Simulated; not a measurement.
Se: stiffness from a series of strains

```
CELL_PARAMETERS angstrom
4.36620 0.00000 0.00000
-2.18310 3.78124 0.00000
0.00000 0.00000 4.95360
ATOMIC_POSITIONS crystal
Se 0.22540 0.00000 0.33333
Se 0.00000 0.22540 0.66667
Se 0.77460 0.77460 0.00000
```

Atoms are numbered in the order listed.

The conventional cell has a = 4.366 Å, b = 4.366 Å, c = 4.954 Å, α = 90.00°, β = 90.00°, γ = 120.00°. Around Se (atom 1) lie 2 Se at 2.37 Å.

The cell is COD entry 9012501, as deposited and not checked against the literature; nothing was relaxed.

Computed with DFT, PBEsol, all-electron LAPW, scalar-relativistic.

The runs use a Γ-centred 6×6×5 k mesh, Fermi–Dirac smearing of 0.03 eV, basis error target 1 meV/atom, no spin polarisation.

The strain is applied along the Cartesian axes of the cell as listed (the other components stay zero). Fractional coordinates are held (clamped ions).

σ is the change of stress from the unstrained cell, whose pressure is 0.17 GPa (positive in compression); in σ tension is positive, so slopes are stress–strain coefficients at that pressure.

Only quantities that a quadratic follows smoothly over the whole series are listed; rougher ones are left out.

```
εxx = εyy  σzz (GPa)  σxx (GPa)
  -0.0300      -3.91      -2.78
  -0.0200      -2.47      -1.78
  -0.0100      -1.17      -0.86
   0.0000       0.00       0.00
   0.0200       2.01       1.53
   0.0300       2.86       2.22
```

**Question.** Fit the series and read off the stiffness at zero strain.

**Answer.** Least-squares fits y = p0 + p1 x + p2 x² to the rows give σzz (GPa): p1 = 113, p2 = -590; σxx (GPa): p1 = 83.1, p2 = -310. So C13 + C23 = 113 GPa and C11 + C12 = 83 GPa, for these axes.

**Question.** One run, at εxx = εyy = 0.0100, is withheld. Predict its row.

**Answer.** The fits give 1.07, 0.80; the run gave 1.06, 0.80.

Timing: 7 timed runs behind this (inputs of 3 atoms) took 48 s to 1.7 min of wall time each (median 59 s), on one thread of Arm Neoverse V1 or Arm Neoverse V2. Launch command: `dft run input.yaml --threads 1 --pin off --max-ram 6144MiB --backend cpu --events-out ev --progress --plain --runs-dir out`. The hosts were shared, so the times are rough. The program was a development build.
